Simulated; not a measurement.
A plane-wave DFT run (scalar-relativistic PAW potentials unless the input names others): input and command.

```yaml
crystal:
  lattice:
    - [3.5874098513, 2.0711920433, 6.9026967299]
    - [-3.5874098513, 2.0711920433, 6.9026967299]
    - [0.0, -4.1423840867, 6.9026967299]
  atoms:
    - { symbol: Al, position: [0.4984861462, 0.84646892, 0.1849986479] }
    - { symbol: Al, position: [0.6441292336, 0.6441292336, 0.6441292336] }
    - { symbol: Al, position: [0.1849986479, 0.4984861462, 0.84646892] }
    - { symbol: Al, position: [0.84646892, 0.1849986479, 0.4984861462] }
    - { symbol: Te, position: [0.6330127212, 0.9884568047, 0.2722222241] }
    - { symbol: Te, position: [0.7851319027, 0.7851319027, 0.7851319027] }
    - { symbol: Te, position: [0.2722222241, 0.6330127212, 0.9884568047] }
    - { symbol: Te, position: [0.4503302688, 0.4503302688, 0.4503302688] }
    - { symbol: Te, position: [0.9884568047, 0.2722222241, 0.6330127212] }
    - { symbol: Te, position: [0.1134264708, 0.1134264708, 0.1134264708] }
basis:
  ecutwfc: 420
kpoints:
  mp_grid: { grid: [6, 6, 6] }
hamiltonian:
  xc: pbe
  dispersion: d3bj
scf:
  occupations: { method: gaussian, width: 0.05 }
  n_extra_bands: 4
output:
  forces: true
  eigenvalues: true
  stress: true
```

```bash
dft run input.yaml --threads 2 --pin off --max-ram 5120MiB --backend cpu --events-out ev --progress --plain --runs-dir out
```

Abridged log:
```
Basis set: ecut = 420 eV, 5975 PW (Γ), exchange–correlation on 108×108×108 points (8 copies of the dense FFT grid, shifted against one another)
Bands: 58, of which v1, the nominal top of the filled ones, is band 54 counted from 1 (53 counted from 0)
Symmetry: 3 space group operations
k-points: 40 of 216 (time reversal used)
SCF iter   1: F=—  HF=-44036.861795 eV  |F-HF|=—  |Δ(HF+E_count)|=         —  Δρ=1.80e-3  dr2=5.19e-2  ethr=1.77e-3  ⟨swp⟩=7.0  Hψ=9865  notcnv=0
SCF iter   2: F=—  HF=-44036.851250 eV  |F-HF|=—  |Δ(HF+E_count)|=   1.05e-2  Δρ=9.70e-4  dr2=1.40e-2  ethr=4.80e-5  ⟨swp⟩=2.0  Hψ=3668  notcnv=0
SCF iter   3: F=—  HF=-44036.848185 eV  |F-HF|=—  |Δ(HF+E_count)|=   3.06e-3  Δρ=3.79e-4  dr2=1.52e-3  ethr=1.30e-5  ⟨swp⟩=2.0  Hψ=3064  notcnv=0
SCF iter   4: F=—  HF=-44036.847821 eV  |F-HF|=—  |Δ(HF+E_count)|=   3.65e-4  Δρ=1.52e-4  dr2=1.48e-4  ethr=1.41e-6  ⟨swp⟩=2.0  Hψ=3148  notcnv=0
SCF iter   5: F=—  HF=-44036.847823 eV  |F-HF|=—  |Δ(HF+E_count)|=   2.02e-6  Δρ=4.33e-5  dr2=9.85e-6  ethr=1.37e-7  ⟨swp⟩=2.0  Hψ=3214  notcnv=0
SCF iter   6: F=—  HF=-44036.847844 eV  |F-HF|=—  |Δ(HF+E_count)|=   2.11e-5  Δρ=1.29e-5  dr2=8.69e-7  ethr=9.12e-9  ⟨swp⟩=3.0  Hψ=3932  notcnv=0
SCF iter   7: F=-44036.847844 eV  HF=-44036.847844 eV  |F-HF|=3.61e-8  |Δ(HF+E_count)|=   4.94e-7  Δρ=4.19e-6  dr2=8.77e-8  ethr=9.26e-11  ⟨swp⟩=8.6  Hψ=10811  notcnv=0
SCF 1 converged in 7 iterations: F = -44036.847844 eV  dr2 = 8.77e-8
SCF converged after 7 iterations
Free energy (F): -44036.847844 eV
Harris-Foulkes:  -44036.847844 eV  (|F-HF|=3.61e-8)
Internal energy: -44036.847844 eV  (E = F + TS)
E sigma→0 (E₀):  -44036.847844 eV
Fermi energy:    7.320378 eV
  E_disp       = -3.398843  (pairwise vdW)
--- Forces (eV/Å), atoms counted from 1 ---
  atom   1  Al     0.00142618     0.00124380    -0.00272590
  atom   2  Al     0.00000000     0.00000000     0.00301124
  atom   3  Al    -0.00179025     0.00061320    -0.00272590
  atom   4  Al     0.00036408    -0.00185701    -0.00272590
  atom   5  Te     0.00086166    -0.00072827    -0.00038478
  atom   6  Te     0.00000000     0.00000000     0.00314295
  atom   7  Te     0.00019987     0.00111036    -0.00038478
  atom   8  Te     0.00000000     0.00000000     0.00247470
  atom   9  Te    -0.00106153    -0.00038208    -0.00038478
  atom  10  Te     0.00000000     0.00000000     0.00081039
--- Stress (GPa, compression-positive) ---
       -0.011127       0.000000       0.000000
        0.000000      -0.011127       0.000000
        0.000000       0.000000      -0.002145
  P = ⅓ Tr σ = -0.0081 GPa (-0.081 kbar)
```

Apart from outputs, the input differs from a reference run on usual settings in scf.n_extra_bands: not typed → 4. The reference, at the same geometry, gave pressure -0.01 GPa, largest force 0.003 eV/Å, gap on the mesh 0.80 eV. This run converged in 7 SCF iterations (reference: 7) with an energy at zero smearing within 0.01 meV/atom of the reference's, pressure -0.01 GPa, largest force 0.003 eV/Å, gap on the mesh 0.80 eV.

The run took 39 s on 2 threads of Arm Neoverse V1, with other jobs on the host, peak memory 0.86 GiB.